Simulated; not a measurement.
Sensitivity of the gradients in VOF3 to the input

Cell: a Materials Project structure (computed, not necessarily an observed phase).

Space group P2_1/c (No. 14); a = 5.2979, b = 7.9012, c = 9.0932 Å, β = 110.01°.

```
site  Wyckoff  site symmetry       x       y       z
   V       4e              1  0.8636  0.6756  0.4519
   O       4e              1  0.9312  0.9400  0.1108
  F9       4e              1  0.8511  0.2700  0.0707
 F11       4e              1  0.7125  0.8571  0.4939
 F12       4e              1  0.5923  0.5947  0.2957
```

One atom of each set is listed.

Reference run. Computed with an electronic-structure code: DFT, PBE, plane waves and PAW, scalar-relativistic, 420 eV cutoff, Γ-centred 5×3×3 k-points, Fermi–Dirac smearing 0.02 eV.

Question: The input is changed as follows: `scf.mixing.algorithm`: not typed → anderson; `scf.mixing.beta`: not typed → 0.7; `scf.mixing.ndim`: not typed → 4. What happens to V_zz (10²¹ V/m²) and η?

Answer: 

| site | V_zz reference | η reference | V_zz changed | η changed |
| --- | --- | --- | --- | --- |
| V | 6.56 | 0.31 | 6.56 | 0.31 |
| O | 2.09 | 0.98 | 2.09 | 0.98 |
| F9 | 8.17 | 0.28 | 8.17 | 0.28 |
| F11 | 7.37 | 0.48 | 7.37 | 0.48 |
| F12 | 8.19 | 0.28 | 8.19 | 0.28 |

All printed values agree. Mixing, solver and start steer the path to self-consistency, not the state that is reached here. SCF iterations: 10 and 14.

On the reference run: The largest force is 1.2 eV/Å, so the atoms aren't at the calculated equilibrium and relaxing them would move these values.

Cost: of two timed runs behind this (inputs of 20 atoms), the shorter took 63 s of wall time and the longer 83 s, on one thread of Arm Neoverse V1. Launch command: `dft run input.yaml --threads 1 --pin off --max-ram 2560MiB --backend cpu --events-out ev --progress --plain --runs-dir out`. The hosts were shared, so the times are rough. The program was a development build.
